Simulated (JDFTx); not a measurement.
A run of JDFTx 1.7.0 (patched build):

Contents of BaF2.in:

```
lattice \
    8.4194677590    -4.2097338795     0.0000000000 \
    0.0000000000     7.2914729658     0.0000000000 \
    0.0000000000     0.0000000000    11.7478037072
coords-type Lattice
ion Ba     0.6666666667     0.3333333333     0.7500000000 1
ion Ba     0.3333333333     0.6666666667     0.2500000000 1
ion F      0.3333333333     0.6666666667     0.7500000000 1
ion F      0.6666666667     0.3333333333     0.2500000000 1
ion F      0.0000000000     0.0000000000     0.0000000000 1
ion F      0.0000000000     0.0000000000     0.5000000000 1

ion-species pseudo/Ba.upf
ion-species pseudo/F.upf
elec-cutoff 42 336
elec-ex-corr gga-PBEsol
kpoint-folding 3 3 2
elec-smearing Fermi 0.0018374661
elec-n-bands 32
electronic-SCF nIterations 100 energyDiffThreshold 1e-09
electronic-minimize nIterations 30 energyDiffThreshold 1e-7
converge-empty-states yes
forces-output-coords Cartesian

dump-name run.$VAR
dump End Ecomponents EigStats BandEigs Kpoints Forces Stress ElecDensity
```

Potentials or basis: PseudoDojo-SR-PBEsol-0.4.1-standard with smoothed tails.

Run with:

```bash
$ jdftx -c 1 -i BaF2.in -o BaF2.out
```

Hardware: 1 thread of Intel(R) Xeon(R) Platinum 8488C (Sapphire Rapids) (shared host).

**Question.** Estimate the wall time of this run.

**Answer.** It took 77 s on 1 thread of Intel(R) Xeon(R) Platinum 8488C (Sapphire Rapids), on a shared host, peak memory 0.25 GiB. Counts: scf iterations 15, bands 32, k points 6, plane waves 9380.
